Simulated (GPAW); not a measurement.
The system is Co3W.

```xyz
4
Lattice="3.5669 0.0000 0.0000 0.0000 3.5669 0.0000 0.0000 0.0000 3.5669" Properties=species:S:1:pos:R:3 pbc="T T T"
W     0.0000    0.0000    0.0000
Co    0.0000    1.7834    1.7834
Co    1.7834    0.0000    1.7834
Co    1.7834    1.7834    0.0000
```

The cell comes from a database or a generator and needn't be the stable form of this composition.

Base run:

| Item | Value |
| --- | --- |
| Program | GPAW 26.7.0 |
| Functional | PBEsol |
| Potentials or basis | PAW data sets generated in the run's folder for this functional |
| Cutoff | 600 eV |
| Basis | pw |
| k mesh | 8 × 8 × 8 |
| Occupations | fermi-dirac, width 0.05 eV |
| Spin | collinear spin, ferromagnetic start |
| Starting moments | [0.0, 2.0, 2.0, 2.0] μB |
| Hubbard terms | Co d U = 4 eV |

Its results: pressure 28.2 GPa; net moment 6.10 μB per cell; site moments W +0.17; Co +2.02 μB.

Task: The run is repeated on the same cell with these changes: hubbard terms from Co d U = 4 eV to Co d U = 2 eV. What comes out?

Result: Pressure -3.6 GPa; net moment 1.08 μB per cell; site moments W -0.23; Co +0.52 μB.

Caveats: the U is typed as a test and isn't derived for this compound; the pressure on the cell as given is tens of GPa (some runs).

Not every run made on this cell is shown here.

Timing: of two timed runs behind this (PBEsol+U band structure; inputs of 4 atoms), the shorter took 5.5 min of wall time and the longer 6.6 min, on one thread of Arm Neoverse V1. The hosts were shared, so the times are rough.
